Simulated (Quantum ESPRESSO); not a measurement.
# HoN (Fm-3m) in Quantum ESPRESSO: runs at scaled volumes

Single points of HoN at other volumes, in PBE.

All numbers are computed with Quantum ESPRESSO 7.5; they aren't measurements. Logs are shortened: lines on timing, memory, paths and dates and some standing lists are left out, and cuts for length are marked.

## Step 1: The crystal as given

It takes space group Fm-3m (No. 225, cubic). The conventional cell has a = 4.870 Å, b = 4.870 Å, c = 4.870 Å, α = 90.00°, β = 90.00°, γ = 90.00°. Ho (site symmetry m-3m) is surrounded by 6 N at 2.44 Å. N (site symmetry m-3m) is surrounded by 6 Ho at 2.44 Å.

## Step 2: Single point, PBE, collinear spin, ferromagnetic start, 13.57 Å³/atom

Contents of pw.in:

```
&CONTROL
  calculation = 'scf'
  prefix = 'pwscf'
  outdir = './tmp'
  pseudo_dir = './pseudo'
  tprnfor = .true.
  tstress = .true.
  disk_io = 'nowf'
/
&SYSTEM
  ibrav = 0
  nat = 2
  ntyp = 2
  ecutwfc = 60
  ecutrho = 480
  nbnd = 23
  occupations = 'smearing'
  smearing = 'fd'
  degauss = 0.00367493
  nspin = 2
  starting_magnetization(1) = 0.1905
  starting_magnetization(2) = 0
/
&ELECTRONS
  conv_thr = 4d-10
  electron_maxstep = 120
  mixing_beta = 0.3
/
ATOMIC_SPECIES
Ho   164.9303 Ho.paw.z_21.atompaw.wentzcovitch.v1.2.upf
N     14.0070 N.pbe-n-radius_5.UPF
CELL_PARAMETERS angstrom
   0.0000000000    2.3852921747    2.3852921747
   2.3852921747    0.0000000000    2.3852921747
   2.3852921747    2.3852921747    0.0000000000
ATOMIC_POSITIONS crystal
Ho     0.0000000000    0.0000000000    0.0000000000
N      0.5000000000    0.5000000000    0.5000000000
K_POINTS automatic
9 9 9 0 0 0
```

Potentials or basis: SSSP 1.3 efficiency PBE.

Run with:

```bash
$ OMP_NUM_THREADS=1 pw.x -in pw.in > pw.out
```

pw.out:

```text
This program is part of the open-source Quantum ESPRESSO suite
     for quantum simulation of materials; please cite
         "P. Giannozzi et al., J. Phys.:Condens. Matter 21 395502 (2009);
         "P. Giannozzi et al., J. Phys.:Condens. Matter 29 465901 (2017);
         "P. Giannozzi et al., J. Chem. Phys. 152 154105 (2020);
     in publications or presentations arising from this work. More details at

     file Ho.paw.z_21.atompaw.wentzcovitch.v1.2.upf: wavefunction(s)  6S 0P 5D 0D 4F 0F renormalized
     Message from routine setup:
     using ibrav=0 with symmetry is DISCOURAGED, use correct ibrav instead

     G-vector sticks info
     --------------------
     sticks:   dense  smooth     PW     G-vecs:    dense   smooth      PW
     Sum        1345     673    211                32647    11575    1989

     Using Slab Decomposition

     bravais-lattice index     =            0
     lattice parameter (alat)  =       6.3746  a.u.
     unit-cell volume          =     183.1687 (a.u.)^3
     number of atoms/cell      =            2
     number of atomic types    =            2
     number of electrons       =        26.00
     number of Kohn-Sham states=           23
     kinetic-energy cutoff     =      60.0000  Ry
     charge density cutoff     =     480.0000  Ry
     scf convergence threshold =      4.0E-10
     mixing beta               =       0.3000
     number of iterations used =            8  plain     mixing
     Exchange-correlation= PBE
                           (   1   4   3   4   0   0   0)

     celldm(1)=   6.374637  celldm(2)=   0.000000  celldm(3)=   0.000000
     celldm(4)=   0.000000  celldm(5)=   0.000000  celldm(6)=   0.000000

     crystal axes: (cart. coord. in units of alat)
               a(1) = (   0.000000   0.707107   0.707107 )
               a(2) = (   0.707107   0.000000   0.707107 )
               a(3) = (   0.707107   0.707107   0.000000 )

     reciprocal axes: (cart. coord. in units 2 pi/alat)
               b(1) = ( -0.707107  0.707107  0.707107 )
               b(2) = (  0.707107 -0.707107  0.707107 )
               b(3) = (  0.707107  0.707107 -0.707107 )

     PseudoPot. # 1 for Ho read from file:
     Ho.paw.z_21.atompaw.wentzcovitch.v1.2.upf
     Pseudo is Projector augmented-wave + core cor, Zval = 21.0
     Generated using ATOMPAW code
     Shape of augmentation charge: BESSEL
     Using radial grid of 1114 points,  8 beta functions with:
                l(1) =   0
                l(2) =   0
                l(3) =   1
                l(4) =   1
                l(5) =   2
                l(6) =   2
                l(7) =   3
                l(8) =   3
     Q(r) pseudized with 0 coefficients

     PseudoPot. # 2 for N  read from file:
     N.pbe-n-radius_5.UPF
     Pseudo is Ultrasoft + core correction, Zval =  5.0
     Generated using "atomic" code by A. Dal Corso  v.5.1
     Using radial grid of 1085 points,  4 beta functions with:
                l(1) =   0
[... 29 lines left out ...]
        k(    6) = (   0.1571348   0.0000000  -0.0000000), wk =   0.0082305
[... 27 lines left out ...]
        k(   34) = (  -0.0000000  -0.4714045   0.6285394), wk =   0.0329218
        k(   35) = (  -0.0785674  -0.3928371   0.7071068), wk =   0.0329218

     Dense  grid:    32647 G-vectors     FFT dimensions: (  45,  45,  45)

     Smooth grid:    11575 G-vectors     FFT dimensions: (  32,  32,  32)

     Generating pointlists ...
     new r_m :   0.2917 (alat units)  1.8594 (a.u.) for type    1
     new r_m :   0.2917 (alat units)  1.8594 (a.u.) for type    2

     Initial potential from superposition of free atoms

     starting charge      25.9957, renormalised to      26.0000
     Starting wfcs are   36 randomized atomic wfcs

     Self-consistent Calculation

     iteration #  1     ecut=    60.00 Ry     beta= 0.30
     Davidson diagonalization with overlap
     ethr =  1.00E-02,  avg # of iterations =  6.6

     total energy              =    -849.77686142 Ry
     estimated scf accuracy    <       0.75007327 Ry
[... 184 lines left out ...]
     iteration # 20     ecut=    60.00 Ry     beta= 0.30
     Davidson diagonalization with overlap
     ethr =  3.57E-12,  avg # of iterations =  2.0

     Magnetic moment per site  (integrated on atomic sphere of radius R)
     atom   1 (R=0.292)  charge= 17.4560  magn=  3.8628
     atom   2 (R=0.292)  charge=  5.1883  magn=  0.1292

     End of self-consistent calculation

 ------ SPIN UP ------------

          k = 0.0000 0.0000 0.0000 (  1459 PWs)   bands (ev):

   -30.9299  -5.2408  -5.2408  -5.2408   2.9325  13.2135  13.2135  13.2135
    13.9067  13.9067  13.9067  13.9996  16.8518  16.8518  16.8518  19.9119
    19.9119  19.9119  20.8221  22.1612  22.1612  28.6337  43.1538

          k = 0.0786 0.0786-0.0786 (  1429 PWs)   bands (ev):
[... 175 lines left out ...]
   -30.8105  -6.1717  -5.8393  -5.5162   4.3002  13.0474  13.5654  13.5723
    13.6792  13.7305  13.7733  14.0313  14.1682  14.7354  14.7800  20.8463
    21.8074  24.7425  25.2932  27.0408  29.5282  30.1828  32.3606

          k = 0.0000-0.3143 0.4714 (  1443 PWs)   bands (ev):

   -30.8212  -6.1815  -5.7732  -5.4393   4.4010  12.8563  13.4972  13.6014
    13.6535  13.7263  13.7841  13.9083  14.1393  14.5576  14.9928  20.7093
    22.4278  23.9601  24.5070  27.4845  28.9968  30.1807  32.5818

          k =-0.0786-0.5500 0.7071 (  1446 PWs)   bands (ev):
[... 13 lines left out ...]
   -30.8049  -6.0494  -5.8777  -5.6599   4.0986  13.1879  13.5392  13.5900
    13.6911  13.7599  13.7604  14.1843  14.4190  14.8517  14.9600  20.3671
    21.6644  24.9117  25.5533  26.5440  29.4004  30.8506  32.0541

 ------ SPIN DOWN ----------

          k = 0.0000 0.0000 0.0000 (  1459 PWs)   bands (ev):

   -29.2897  -4.0602  -4.0602  -4.0602   3.1615  15.3625  15.3625  15.3625
    16.5194  16.9945  16.9945  16.9945  18.2007  18.2007  18.2007  20.1886
    20.1886  20.1886  20.9876  22.6610  22.6610  28.7175  43.3950

          k = 0.0786 0.0786-0.0786 (  1429 PWs)   bands (ev):
[... 175 lines left out ...]
   -29.1525  -5.1228  -4.7362  -4.3710   4.5964  13.4983  14.6786  14.9198
    16.7372  16.7709  16.8059  16.8701  16.8933  16.9293  17.0843  21.1830
    22.1421  25.1913  25.8390  27.6668  29.9035  30.5916  32.7817

          k = 0.0000-0.3143 0.4714 (  1443 PWs)   bands (ev):

   -29.1648  -5.1386  -4.6605  -4.2831   4.7127  13.2318  14.4240  14.9974
    16.6912  16.7732  16.8192  16.8883  16.9362  16.9582  17.0709  21.0655
    22.7459  24.3787  25.0163  28.0893  29.4621  30.5349  32.9815

          k =-0.0786-0.5500 0.7071 (  1446 PWs)   bands (ev):
[... 13 lines left out ...]
   -29.1460  -4.9774  -4.7778  -4.5409   4.3779  13.8970  14.9628  15.0574
    16.7572  16.7801  16.8279  16.8478  16.8704  16.9313  17.1169  20.7290
    22.0012  25.4700  26.0483  27.1606  29.7912  31.2205  32.4106

     the Fermi energy is    16.8588 ev

!    total energy              =    -849.97561149 Ry
     estimated scf accuracy    <          3.5E-10 Ry
     smearing contrib. (-TS)   =      -0.00959345 Ry
     internal energy E=F+TS    =    -849.96601803 Ry

     The total energy is F=E-TS. E is the sum of the following terms:
     one-electron contribution =    -160.18219382 Ry
     hartree contribution      =      94.06191285 Ry
     xc contribution           =     -36.12064575 Ry
     ewald contribution        =    -262.38091535 Ry
     one-center paw contrib.   =    -485.34417596 Ry

     total magnetization       =     4.01 Bohr mag/cell
     absolute magnetization    =     4.04 Bohr mag/cell

     convergence has been achieved in  20 iterations

     Forces acting on atoms (cartesian axes, Ry/au):

     atom    1 type  1   force =     0.00000000    0.00000000    0.00000000
     atom    2 type  2   force =     0.00000000    0.00000000    0.00000000

     Total force =     0.000000     Total SCF correction =     0.000000

     Computing stress (Cartesian axis) and pressure

          total   stress  (Ry/bohr**3)                   (kbar)     P=       76.54
   0.00052029   0.00000000   0.00000000           76.54        0.00        0.00
   0.00000000   0.00052029   0.00000000            0.00       76.54        0.00
   0.00000000   0.00000000   0.00052029            0.00        0.00       76.54

=------------------------------------------------------------------------------=
   JOB DONE.
=------------------------------------------------------------------------------=
```

Wall time 1.7 min (1 thread of AMD EPYC 7R43 (Zen 3), shared host); peak memory 0.39 GiB.

Results:

```yaml
Free_energy: -11564.5073 eV
Pressure: 7.7 GPa
Band_gap_on_the_k_mesh: none (metal or under the smearing width)
Net_moment: 4.01 μB per cell
Absolute_moment: 4.04 μB per cell
Site_moments: Ho +3.86; N +0.13 μB
Valence_electrons_inside_the_program's_atomic_spheres: Ho 17.46; N 5.19
```

Caveat: the magnetic or orbital state may not be the lowest; spin-orbit coupling is left out, which moves the levels of the heavy elements; without U or exact exchange the f levels are misplaced, which can close gaps and shift moments and volumes.

(Continued in part 2 of 2.)
